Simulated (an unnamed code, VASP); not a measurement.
## TaS2: VASP beside the unnamed code

The input INCAR:

```
AGGAC = 1.0 ; AGGAX = 1.0
ALDAC = 0.0 ; ALDAX = 1.0
ALGO = Normal ; EDIFF = 1E-6
EDIFFG = -0.005 ; ENCUT = 600
GGA = B5 ; IBRION = 2
ISIF = 3 ; ISMEAR = -1
IVDW = 12 ; LASPH = T
LCHARG = F ; LREAL = F
LWAVE = F ; NELM = 60
NSW = 40 ; PREC = Accurate
SIGMA = 0.05 ; VDW_A1 = 0.4298
VDW_A2 = 4.2359 ; VDW_S6 = 1.0
VDW_S8 = 2.6996
```

File KPOINTS:

```
k-points
0
Gamma
  9 9 5
```

POSCAR

```
TaS2
1.0
    3.3500000000      0.0000000000      0.0000000000
   -1.6750000000      2.9011851027      0.0000000000
    0.0000000000      0.0000000000      5.8600000000
Ta S
1 2
Direct
    0.0000000000      0.0000000000      0.0000000000
    0.6666666667      0.3333333333      0.7500000000
    0.3333333333      0.6666666667      0.2500000000
```

The input input.yaml:

```yaml
crystal:
  lattice:
    - [3.35, 0.0, 0.0]
    - [-1.675, 2.9011851027, 0.0]
    - [0.0, 0.0, 5.86]
  atoms:
    - { symbol: Ta, position: [0.0, 0.0, 0.0] }
    - { symbol: S, position: [0.6666666667, 0.3333333333, 0.75] }
    - { symbol: S, position: [0.3333333333, 0.6666666667, 0.25] }
hamiltonian:
  xc: blyp
  pseudopotentials: { kind: paw }
  dispersion: d3bj
kpoints:
  mp_grid: { grid: [9, 9, 5] }
scf:
  occupations: { method: fermi_dirac, width: 0.05 }
output:
  forces: true
  stress: true
  write_density: true
  write_potential: true
  elf: true
  volumetric_format: npy
relax:
  f_tol: 0.01
  max_steps: 40
  cell: { stress_tol: 0.05 }
```

Alike in both runs: task relaxation of cell and atoms; functional BLYP; dispersion D3(BJ); k mesh 9 × 9 × 5; occupations fermi-dirac, width 0.05 eV; no spin polarisation.

```csv
,VASP,unnamed code
version,VASP 6.6.1,unnamed code
potentials or method,"VASP PAW PBE potentials, release 64 (Ta_pv, S)",unnamed-code PAW
plane-wave cutoff (eV),600,420
valence electrons in the cell,23,25
```

```tsv
	VASP	unnamed code	unnamed code less VASP
gap on the k mesh at the Fermi level, each at its own relaxed structure (eV)	none	none	-
relaxed volume (Å³/atom)	18.44	18.40	-0.041
relaxed cell length with the largest relative difference (Å)	3.367	3.364	-0.0029
energy change over the relaxation (meV/atom)	-53	-50	+2.3
```

A gap of «none» marks a metal or a gap that the smearing closes. The two sets of potentials don't hold the same shells in valence.

Caveats: the PAW data sets were made with another functional, which shifts forces and pressure a little (VASP); the plane-wave basis is chosen anew once the cell has moved, so the energies of steps on either side of that aren't comparable (unnamed code); the PAW data sets come from PBE, with cores solved anew for the run's functional, which leaves a small shift of forces and pressure (unnamed code). Spin-orbit coupling is left out, which matters for the levels of Ta.

Run times:

|  | VASP | unnamed code |
| --- | --- | --- |
| wall time | not given | 39 s |
| run on | 1 core | 2 threads |
| processor | Intel Xeon 6975P-C (Granite Rapids) | Intel Xeon at 2.5 GHz (Skylake/Cascade Lake) |
| launch command | `mpirun -np 1 vasp_std > vasp.out` | `dft run input.yaml --threads 2 --pin off --max-ram 5632MiB --backend cpu --events-out ev --progress --plain --runs-dir out` |

Each time is that of a single run on a shared host, so it is rough. The unnamed code's time covers its whole relaxation, of 6 steps. The unnamed code was a development build. These times show the scale of the cost.
